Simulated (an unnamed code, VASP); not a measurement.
HgS in VASP and in the unnamed code

```
CELL_PARAMETERS angstrom
0.00000 2.92585 2.92585
2.92585 0.00000 2.92585
2.92585 2.92585 0.00000
ATOMIC_POSITIONS crystal
Hg 0.00000 0.00000 0.00000
S 0.75000 0.75000 0.75000
```

Measurements of this composition are mostly on another form, of space group No. 152.

Alike in both runs: task single point; functional PBE; k mesh 8 × 8 × 8; occupations gaussian, width 0.011 eV; no spin polarisation.

```csv
,VASP,unnamed code
version,VASP 6.6.1,unnamed code
potentials or method,"VASP PAW PBE potentials, release 64 (Hg, S)",unnamed-code PAW
plane-wave cutoff (eV),520,420
valence electrons in the cell,18,26
```

```tsv
	VASP	unnamed code	unnamed code less VASP
gap on the k mesh at the Fermi level (eV)	none	none	-
pressure (GPa)	4.6	4.3	-0.33
```

A gap of «none» marks a metal or a gap that the smearing closes. The two sets of potentials don't hold the same shells in valence.

Spin-orbit coupling is left out, which matters for the levels of Hg.

Cost of the runs:

- unnamed code: 1.6 s of wall time on 2 threads of an Arm Neoverse V1, started by `dft run input.yaml --threads 2 --pin off --max-ram 5632MiB --backend cpu --events-out ev --progress --plain --runs-dir out`.

Each run was timed once on a host shared with other jobs, which can slow it. A run may also have computed things that aren't shown. The unnamed code was a development build. These times show the scale of the cost.
